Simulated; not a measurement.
Relativity in CeMg

```xyz
2
Lattice="3.8387 0.0000 0.0000 0.0000 3.8387 0.0000 0.0000 0.0000 3.8387" Properties=species:S:1:pos:R:3 pbc="T T T"
Ce    1.9194    1.9194    1.9194
Mg    0.0000    0.0000    0.0000
```

Atoms are numbered in the order listed.

Structure from Materials Project entry mp-1062 (possibly hypothetical), not relaxed further.

Semilocal functionals without a Hubbard term describe localised f shells poorly; where the shell is localised, the real material differs.

One fixed cell is solved with r²SCAN by all-electron LAPW under different relativistic treatments. Pressure is positive in compression.

No spin–orbit coupling, which matters for the heavy atoms here.

Numerical set-up: a Γ-centred 10×10×10 k mesh, Fermi–Dirac smearing of 0.03 eV, basis error target 0.25 meV/atom, no spin polarisation.

Gaps under 0.4 eV may close at points that the mesh misses.

| setting | P (GPa) | gap on the k mesh (eV) |
| --- | --- | --- |
| scalar-relativistic | -0.67 | none |
| non-relativistic | ? | ? |
| scalar-relativistic, point nuclei | -0.67 | none |

(1) Give the missing entry: row "non-relativistic", column "gap on the k mesh (eV)".

(2) What belongs in the row "non-relativistic", column "P (GPa)"?

Results:

(1) 0.08.

(2) 2.03.

Run times: 3 timed runs behind this (inputs of 2 atoms) took 28 to 36 s of wall time each, on one thread (processor not recorded). The program was a development build.
